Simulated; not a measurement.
Space group P4/mmm (No. 123). a = 2.926 Å, b = 2.926 Å, c = 3.370 Å, α = 90.00°, β = 90.00°, γ = 90.00°
```
atom site symmetry x y z
  Ti    1d     4/mmm  0.5000  0.5000  0.5000
  Rh    1a     4/mmm  0.0000  0.0000  0.0000
```

Equation of state of this TiRh structure (not necessarily the ground state), with shape and atoms relaxed at each volume where symmetry leaves them free. It has no gap at any of these volumes. Method: DFT PBEsol, scalar-relativistic, plane waves, PAW.

Plane waves to 420 eV, a k mesh through Γ of 14×14×12 on the computed 2-atom cell and Gaussian smearing (0.10 eV); no spin polarisation.

```tsv
V (Å³/atom)	E − E(largest V) (meV/atom)	P (GPa)
13.565	6.90	14.87
13.998	-21.97	6.84
14.430	-30.82	0.01
14.863	-22.64	-5.80
15.296	0.00	-10.73
```

**Question.** Fit a third-order Birch–Murnaghan equation to E(V).

**Answer.** V0 = 14.43 Å³/atom, B0 = 210 GPa, B0' = 4.4.

Cost: 5 runs of about 0.61 core-minutes in all, on AMD EPYC 9R45 (Zen 5) (shared hosts).